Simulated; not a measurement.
# Ba2NF: the effect of functional

The system is Ba2NF.

```xyz
4
Lattice="4.1082 0.0000 0.0000 0.0000 4.1082 0.0000 0.0000 0.0000 5.5988" Properties=species:S:1:pos:R:3 pbc="T T T"
Ba    2.0541    2.0541    2.7994
Ba    0.0000    0.0000    0.0000
F     2.0541    2.0541    0.0000
N     0.0000    0.0000    2.7994
```

The cell comes from a database or a generator and needn't be the stable form of this composition.

Alike in all runs:

```yaml
Program: an electronic-structure code
Task: band structure
Potentials_or_basis: built-in PAW
k_mesh: 5 × 5 × 4
Occupations: fermi-dirac, width 0.05 eV
Spin: no spin polarisation
```

```csv
functional,cutoff,pressure (GPa)
LDA,420 eV (not typed: the program's choice for these potentials),-5.6
PBEsol,420 eV (not typed: the program's choice for these potentials),-3.6
RPBE,420 eV (not typed: the program's choice for these potentials),1.2
revPBE,420 eV (not typed: the program's choice for these potentials),0.7
BLYP,420 eV (not typed: the program's choice for these potentials),1.3
r2SCAN,500 eV (not typed: the program's choice for these potentials),?
```

What does the run with functional r2SCAN give?

Pressure -2.0 GPa.

Caveats: the PAW data sets come from PBE, with cores solved anew for the run's functional, which leaves a small shift of forces and pressure.

Runs at the PBE level aren't shown here.

Wall-clock times with 4 atoms in the input: PBEsol band structure, 4.3 s; LDA band structure, 4.3 s; revPBE band structure, 4.3 s; RPBE band structure, 4.3 s; BLYP band structure, 6.5 s; r2SCAN band structure, 9.6 s. They ran on 2 threads of Arm Neoverse V2. The times give a sense of scale, and aren't a controlled comparison. The hosts were shared with other jobs. The program was a development build.
